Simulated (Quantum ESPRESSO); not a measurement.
# VClO (Pmmn) in Quantum ESPRESSO: reference runs

Reference runs on VClO: the cell as given.

All numbers are computed with Quantum ESPRESSO 7.5; they aren't measurements. Logs are shortened: lines on timing, memory, paths and dates and some standing lists are left out, and cuts for length are marked.

### 1 Starting point

It takes space group Pmmn (No. 59, orthorhombic). The conventional cell has a = 3.300 Å, b = 3.780 Å, c = 7.910 Å, α = 90.00°, β = 90.00°, γ = 90.00°. Around V (site symmetry mm2) lie 4 O at 1.97 to 2.08 Å. Around Cl (site symmetry mm2) lie 2 V at 2.36 Å. O (site symmetry mm2) is surrounded by 4 V at 1.97 to 2.08 Å.

### 2 Single point, PBEsol, collinear spin, ferromagnetic start

pw.in

```
&CONTROL
  calculation = 'scf'
  prefix = 'pwscf'
  outdir = './tmp'
  pseudo_dir = './pseudo'
  tprnfor = .true.
  tstress = .true.
  disk_io = 'low'
/
&SYSTEM
  ibrav = 0
  celldm(1) = 8
  nat = 6
  ntyp = 3
  ecutwfc = 45
  ecutrho = 360
  nbnd = 39
  occupations = 'smearing'
  smearing = 'fd'
  degauss = 0.00367493
  nspin = 2
  starting_magnetization(1) = 0.1538
  starting_magnetization(2) = 0
  starting_magnetization(3) = 0
/
&ELECTRONS
  conv_thr = 1.2d-09
  electron_maxstep = 120
  mixing_beta = 0.3
/
ATOMIC_SPECIES
V     50.9415 v_pbesol_v1.4.uspp.F.UPF
Cl    35.4500 cl_pbesol_v1.4.uspp.F.UPF
O     15.9990 o_pbesol_v1.2.uspp.F.UPF
CELL_PARAMETERS alat
  0.7795120264081   0.0000000000000   0.0000000000000
  0.0000000000000   0.8928955938857   0.0000000000000
  0.0000000000000   0.0000000000000   1.8684667057237
ATOMIC_POSITIONS crystal
V      0.5000000000    0.0000000000    0.8852000000
V      0.0000000000    0.5000000000    0.1148000000
Cl     0.0000000000    0.0000000000    0.6721000000
Cl     0.5000000000    0.5000000000    0.3279000000
O      0.0000000000    0.0000000000    0.0458000000
O      0.5000000000    0.5000000000    0.9542000000
K_POINTS automatic
8 7 4 0 0 0
```

pp_density.in

```
&INPUTPP
  prefix = 'pwscf'
  outdir = './tmp'
  filplot = 'density.dat'
  plot_num = 0
/
&PLOT
  nfile = 1
  filepp(1) = 'density.dat'
  iflag = 3
  output_format = 6
  fileout = 'density.cube'
/
```

pp_potential.in

```
&INPUTPP
  prefix = 'pwscf'
  outdir = './tmp'
  filplot = 'potential.dat'
  plot_num = 11
/
&PLOT
  nfile = 1
  filepp(1) = 'potential.dat'
  iflag = 3
  output_format = 6
  fileout = 'potential.cube'
/
```

pp_spin.in

```
&INPUTPP
  prefix = 'pwscf'
  outdir = './tmp'
  filplot = 'spin.dat'
  plot_num = 6
/
&PLOT
  nfile = 1
  filepp(1) = 'spin.dat'
  iflag = 3
  output_format = 6
  fileout = 'spin.cube'
/
```

Potentials or basis: GBRV 1.5 PBEsol.

Launch:

```sh
$ OMP_NUM_THREADS=1 mpirun -n 2 pw.x -nk 2 -in pw.in > pw.out
$ OMP_NUM_THREADS=1 mpirun -n 1 pp.x -in pp_density.in > pp_density.out
$ OMP_NUM_THREADS=1 mpirun -n 1 pp.x -in pp_potential.in > pp_potential.out
$ OMP_NUM_THREADS=1 mpirun -n 1 pp.x -in pp_spin.in > pp_spin.out
```

pw.out:

```text
This program is part of the open-source Quantum ESPRESSO suite
     for quantum simulation of materials; please cite
[... 6 lines left out ...]
     using ibrav=0 with symmetry is DISCOURAGED, use correct ibrav instead

     K-points division:     npool     =       2
     Subspace diagonalization in iterative solution of the eigenvalue problem:
     a serial algorithm will be used

     G-vector sticks info
     --------------------
     sticks:   dense  smooth     PW     G-vecs:    dense   smooth      PW
     Sum        1279     645    199                76861    27179    4537

     Using Slab Decomposition

     bravais-lattice index     =            0
     lattice parameter (alat)  =       8.0000  a.u.
     unit-cell volume          =     665.8537 (a.u.)^3
     number of atoms/cell      =            6
     number of atomic types    =            3
     number of electrons       =        52.00
     number of Kohn-Sham states=           39
     kinetic-energy cutoff     =      45.0000  Ry
     charge density cutoff     =     360.0000  Ry
     scf convergence threshold =      1.2E-09
     mixing beta               =       0.3000
     number of iterations used =            8  plain     mixing
     Exchange-correlation= SLA  PW   PSX  PSC
                           (   1   4  10   8   0   0   0)

     celldm(1)=   8.000000  celldm(2)=   0.000000  celldm(3)=   0.000000
     celldm(4)=   0.000000  celldm(5)=   0.000000  celldm(6)=   0.000000

     crystal axes: (cart. coord. in units of alat)
               a(1) = (   0.779512   0.000000   0.000000 )
               a(2) = (   0.000000   0.892896   0.000000 )
               a(3) = (   0.000000   0.000000   1.868467 )

     reciprocal axes: (cart. coord. in units 2 pi/alat)
               b(1) = (  1.282854  0.000000  0.000000 )
               b(2) = (  0.000000  1.119952  0.000000 )
               b(3) = (  0.000000  0.000000  0.535198 )

     PseudoPot. # 1 for V  read from file:
     v_pbesol_v1.4.uspp.F.UPF
     Pseudo is Ultrasoft + core correction, Zval = 13.0
     Generated by new atomic code, or converted to UPF format
     Using radial grid of  853 points,  6 beta functions with:
                l(1) =   0
                l(2) =   0
                l(3) =   1
                l(4) =   1
                l(5) =   2
                l(6) =   2
     Q(r) pseudized with  8 coefficients,  rinner =    1.100   1.100   1.100
                                                       1.100   1.100

     PseudoPot. # 2 for Cl read from file:
     cl_pbesol_v1.4.uspp.F.UPF
     Pseudo is Ultrasoft + core correction, Zval =  7.0
     Generated by new atomic code, or converted to UPF format
     Using radial grid of  909 points,  6 beta functions with:
                l(1) =   0
                l(2) =   0
                l(3) =   1
                l(4) =   1
                l(5) =   2
                l(6) =   2
     Q(r) pseudized with  8 coefficients,  rinner =    1.300   1.300   1.300
                                                       1.300   1.300

     PseudoPot. # 3 for O  read from file:
     o_pbesol_v1.2.uspp.F.UPF
     Pseudo is Ultrasoft + core correction, Zval =  6.0
     Generated by new atomic code, or converted to UPF format
     Using radial grid of  737 points,  5 beta functions with:
                l(1) =   0
                l(2) =   0
                l(3) =   1
                l(4) =   1
                l(5) =   2
     Q(r) pseudized with  8 coefficients,  rinner =    0.900   0.900   0.900
                                                       0.900   0.900

     atomic species   valence    mass     pseudopotential
     V                13.00    50.94150     V ( 1.00)
     Cl                7.00    35.45000     Cl( 1.00)
     O                 6.00    15.99900     O ( 1.00)

     Starting magnetic structure
     atomic species   magnetization
     V               0.154
     Cl              0.000
     O               0.000

      8 Sym. Ops., with inversion, found ( 4 have fractional translation)

   Cartesian axes

     site n.     atom                  positions (alat units)
         1        V      tau(   1) = (   0.3897560   0.0000000   1.6539667  )
         2        V      tau(   2) = (   0.0000000   0.4464478   0.2145000  )
         3        Cl     tau(   3) = (   0.0000000   0.0000000   1.2557965  )
         4        Cl     tau(   4) = (   0.3897560   0.4464478   0.6126702  )
         5        O      tau(   5) = (   0.0000000   0.0000000   0.0855758  )
         6        O      tau(   6) = (   0.3897560   0.4464478   1.7828909  )

     number of k points=    60  Fermi-Dirac smearing, width (Ry)=  0.0037
                       cart. coord. in units 2pi/alat
        k(    1) = (   0.0000000   0.0000000   0.0000000), wk =   0.0044643
        k(    2) = (   0.0000000   0.0000000   0.1337995), wk =   0.0089286
        k(    3) = (   0.0000000   0.0000000  -0.2675991), wk =   0.0044643
        k(    4) = (   0.0000000   0.1599931   0.0000000), wk =   0.0089286
        k(    5) = (   0.0000000   0.1599931   0.1337995), wk =   0.0178571
        k(    6) = (   0.0000000   0.1599931  -0.2675991), wk =   0.0089286
[... 52 lines left out ...]
        k(   59) = (  -0.6414269   0.4799793   0.1337995), wk =   0.0178571
        k(   60) = (  -0.6414269   0.4799793  -0.2675991), wk =   0.0089286

     Dense  grid:    76861 G-vectors     FFT dimensions: (  40,  48,  96)

     Smooth grid:    27179 G-vectors     FFT dimensions: (  30,  32,  64)

     Check: negative core charge=   -0.000002
     Generating pointlists ...
     new r_m :   0.1917 (alat units)  1.5335 (a.u.) for type    1
     new r_m :   0.2298 (alat units)  1.8387 (a.u.) for type    2
     new r_m :   0.1917 (alat units)  1.5335 (a.u.) for type    3

     Initial potential from superposition of free atoms

     starting charge      51.9977, renormalised to      52.0000

     negative rho (up, down):  1.571E-02 1.570E-02
     Starting wfcs are   36 randomized atomic wfcs +    3 random wfcs

     Self-consistent Calculation

     iteration #  1     ecut=    45.00 Ry     beta= 0.30
     Davidson diagonalization with overlap
     ethr =  1.00E-02,  avg # of iterations =  5.9

     negative rho (up, down):  1.560E-02 1.609E-02

     total energy              =    -421.08195819 Ry
     estimated scf accuracy    <       1.05864034 Ry

     total magnetization       =     4.00 Bohr mag/cell
     absolute magnetization    =     4.09 Bohr mag/cell

     iteration #  2     ecut=    45.00 Ry     beta= 0.30
     Davidson diagonalization with overlap
     ethr =  2.04E-03,  avg # of iterations =  2.3

     negative rho (up, down):  1.549E-02 1.628E-02

     total energy              =    -421.30109037 Ry
     estimated scf accuracy    <       0.12342067 Ry

     total magnetization       =     4.00 Bohr mag/cell
     absolute magnetization    =     4.20 Bohr mag/cell

     iteration #  3     ecut=    45.00 Ry     beta= 0.30
     Davidson diagonalization with overlap
     ethr =  2.37E-04,  avg # of iterations =  3.3

     negative rho (up, down):  1.515E-02 1.798E-02

     total energy              =    -421.32419174 Ry
     estimated scf accuracy    <       0.02442761 Ry

     total magnetization       =     4.00 Bohr mag/cell
     absolute magnetization    =     4.15 Bohr mag/cell

     iteration #  4     ecut=    45.00 Ry     beta= 0.30
     Davidson diagonalization with overlap
     ethr =  4.70E-05,  avg # of iterations =  4.5

     negative rho (up, down):  1.499E-02 1.848E-02

     total energy              =    -421.32739289 Ry
     estimated scf accuracy    <       0.00621870 Ry

     total magnetization       =     4.00 Bohr mag/cell
     absolute magnetization    =     4.20 Bohr mag/cell

     iteration #  5     ecut=    45.00 Ry     beta= 0.30
     Davidson diagonalization with overlap
     ethr =  1.20E-05,  avg # of iterations =  3.2

     negative rho (up, down):  1.488E-02 1.878E-02

     total energy              =    -421.32840040 Ry
     estimated scf accuracy    <       0.00094656 Ry

     total magnetization       =     4.00 Bohr mag/cell
     absolute magnetization    =     4.20 Bohr mag/cell

     iteration #  6     ecut=    45.00 Ry     beta= 0.30
     Davidson diagonalization with overlap
     ethr =  1.82E-06,  avg # of iterations =  4.1

     negative rho (up, down):  1.483E-02 1.887E-02

     total energy              =    -421.32858949 Ry
     estimated scf accuracy    <       0.00039376 Ry

     total magnetization       =     4.00 Bohr mag/cell
     absolute magnetization    =     4.20 Bohr mag/cell

     iteration #  7     ecut=    45.00 Ry     beta= 0.30
     Davidson diagonalization with overlap
     ethr =  7.57E-07,  avg # of iterations =  1.6

     negative rho (up, down):  1.480E-02 1.884E-02

     total energy              =    -421.32866639 Ry
     estimated scf accuracy    <       0.00002627 Ry

     total magnetization       =     4.00 Bohr mag/cell
     absolute magnetization    =     4.21 Bohr mag/cell

     iteration #  8     ecut=    45.00 Ry     beta= 0.30
     Davidson diagonalization with overlap
     ethr =  5.05E-08,  avg # of iterations =  3.3

     negative rho (up, down):  1.480E-02 1.883E-02

     total energy              =    -421.32867464 Ry
     estimated scf accuracy    <       0.00000222 Ry

     total magnetization       =     4.00 Bohr mag/cell
     absolute magnetization    =     4.21 Bohr mag/cell

     iteration #  9     ecut=    45.00 Ry     beta= 0.30
     Davidson diagonalization with overlap
     ethr =  4.27E-09,  avg # of iterations =  3.5

     negative rho (up, down):  1.479E-02 1.881E-02

     total energy              =    -421.32867584 Ry
     estimated scf accuracy    <       0.00000060 Ry

     total magnetization       =     4.00 Bohr mag/cell
     absolute magnetization    =     4.22 Bohr mag/cell

     iteration # 10     ecut=    45.00 Ry     beta= 0.30
     Davidson diagonalization with overlap
     ethr =  1.15E-09,  avg # of iterations =  2.0

     negative rho (up, down):  1.479E-02 1.881E-02

     total energy              =    -421.32867615 Ry
     estimated scf accuracy    <       0.00000031 Ry

     total magnetization       =     4.00 Bohr mag/cell
     absolute magnetization    =     4.22 Bohr mag/cell

     iteration # 11     ecut=    45.00 Ry     beta= 0.30
     Davidson diagonalization with overlap
     ethr =  6.02E-10,  avg # of iterations =  1.1

     negative rho (up, down):  1.479E-02 1.881E-02

     total energy              =    -421.32867627 Ry
     estimated scf accuracy    <       0.00000002 Ry

     total magnetization       =     4.00 Bohr mag/cell
     absolute magnetization    =     4.22 Bohr mag/cell

     iteration # 12     ecut=    45.00 Ry     beta= 0.30
     Davidson diagonalization with overlap
     ethr =  3.45E-11,  avg # of iterations =  2.0

     negative rho (up, down):  1.479E-02 1.881E-02

     total energy              =    -421.32867632 Ry
     estimated scf accuracy    <          2.9E-09 Ry

     total magnetization       =     4.00 Bohr mag/cell
     absolute magnetization    =     4.22 Bohr mag/cell

     iteration # 13     ecut=    45.00 Ry     beta= 0.30
     Davidson diagonalization with overlap
     ethr =  5.57E-12,  avg # of iterations =  2.0

     negative rho (up, down):  1.479E-02 1.881E-02

     Magnetic moment per site  (integrated on atomic sphere of radius R)
     atom   1 (R=0.192)  charge=  9.7589  magn=  1.5069
     atom   2 (R=0.192)  charge=  9.7589  magn=  1.5069
     atom   3 (R=0.230)  charge=  5.1296  magn= -0.0095
     atom   4 (R=0.230)  charge=  5.1296  magn= -0.0095
     atom   5 (R=0.192)  charge=  5.4380  magn= -0.0254
     atom   6 (R=0.192)  charge=  5.4380  magn= -0.0254

     End of self-consistent calculation

     Number of k-points >= 100: set verbosity='high' to print the bands.

     the Fermi energy is     7.5261 ev

!    total energy              =    -421.32867635 Ry
     estimated scf accuracy    <          7.7E-10 Ry
     smearing contrib. (-TS)   =      -0.00354142 Ry
     internal energy E=F+TS    =    -421.32513494 Ry

     The total energy is F=E-TS. E is the sum of the following terms:
     one-electron contribution =    -379.66369948 Ry
     hartree contribution      =     207.98340151 Ry
     xc contribution           =     -72.08178836 Ry
     ewald contribution        =    -177.56304860 Ry

     total magnetization       =     4.00 Bohr mag/cell
     absolute magnetization    =     4.22 Bohr mag/cell

     convergence has been achieved in  13 iterations

     negative rho (up, down):  1.479E-02 1.881E-02

     Forces acting on atoms (cartesian axes, Ry/au):

     atom    1 type  1   force =     0.00000000    0.00000000    0.01108758
     atom    2 type  1   force =     0.00000000    0.00000000   -0.01108758
     atom    3 type  2   force =     0.00000000    0.00000000    0.01083516
     atom    4 type  2   force =     0.00000000    0.00000000   -0.01083516
     atom    5 type  3   force =     0.00000000    0.00000000    0.00394366
     atom    6 type  3   force =     0.00000000    0.00000000   -0.00394366

     Total force =     0.022622     Total SCF correction =     0.000055

     Computing stress (Cartesian axis) and pressure

     negative rho (up, down):  1.479E-02 1.881E-02
          total   stress  (Ry/bohr**3)                   (kbar)     P=      -27.76
  -0.00015299   0.00000000   0.00000000          -22.51        0.00        0.00
   0.00000000  -0.00023630   0.00000000            0.00      -34.76        0.00
   0.00000000   0.00000000  -0.00017692            0.00        0.00      -26.03

=------------------------------------------------------------------------------=
   JOB DONE.
=------------------------------------------------------------------------------=
```

Wall time 2.6 min (2 MPI ranks of Arm Neoverse V2, shared host); peak memory 0.68 GiB.

What came out:

```yaml
Free_energy: -5732.4687 eV
Pressure: -2.8 GPa
Largest_force: 0.285 eV/Å
Band_gap_on_the_k_mesh: none (metal or under the smearing width)
Net_moment: 4.00 μB per cell
Absolute_moment: 4.22 μB per cell
Site_moments: V +1.51; Cl -0.01; O -0.03 μB
Valence_electrons_inside_the_program's_atomic_spheres: V 9.76; Cl 5.13; O 5.44
```

Forces in eV/Å, atoms in the order of the input:
```
V    0.000  0.000  0.285
V    0.000  0.000 -0.285
Cl   0.000  0.000  0.279
Cl   0.000  0.000 -0.279
O    0.000  0.000  0.101
O    0.000  0.000 -0.101
```

Stress tensor (GPa, compression positive):
```
-2.25  0.00  0.00
 0.00 -3.48  0.00
 0.00  0.00 -2.60
```

Caveat: semilocal functionals often make such compounds metallic where correlation or magnetic order opens a gap, which also shifts bond lengths.
